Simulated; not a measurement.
CuO:

```
CELL_PARAMETERS angstrom
1.99097 -2.15355 0.00000
1.99097 2.15355 0.00000
0.00000 0.00000 5.15593
ATOMIC_POSITIONS crystal
Cu 0.50000 0.00000 0.00000
Cu 0.00000 0.50000 0.50000
O 0.50000 0.50000 0.25000
O 0.50000 0.50000 0.75000
```

Measurements of this composition are mostly on another form, of space group No. 15.

Program: an electronic-structure code. Alike in all runs: task projected density of states; potentials or basis built-in PAW; no spin polarisation; cell as given; k mesh 5 × 5 × 3; smearing fermi-dirac 0.05 eV; the mesh is coarse, so values aren't converged. Hardware: 2 threads of Arm Neoverse V1, with other jobs on the host.

Task: Order these runs on this cell by their wall time, lowest first.
A. level HSE06; cutoff (eV) 420
B. level revPBE; cutoff (eV) 420
C. level r2SCAN; cutoff (eV) 500

Result: B (2.7 s), C (6 s), A (21 s).

Caveats: all runs use coarse meshes; the run has no spin polarisation; semilocal functionals often make such compounds metallic where correlation or magnetic order opens a gap, which also shifts bond lengths (some runs).

Runs at the PBE level aren't shown here.
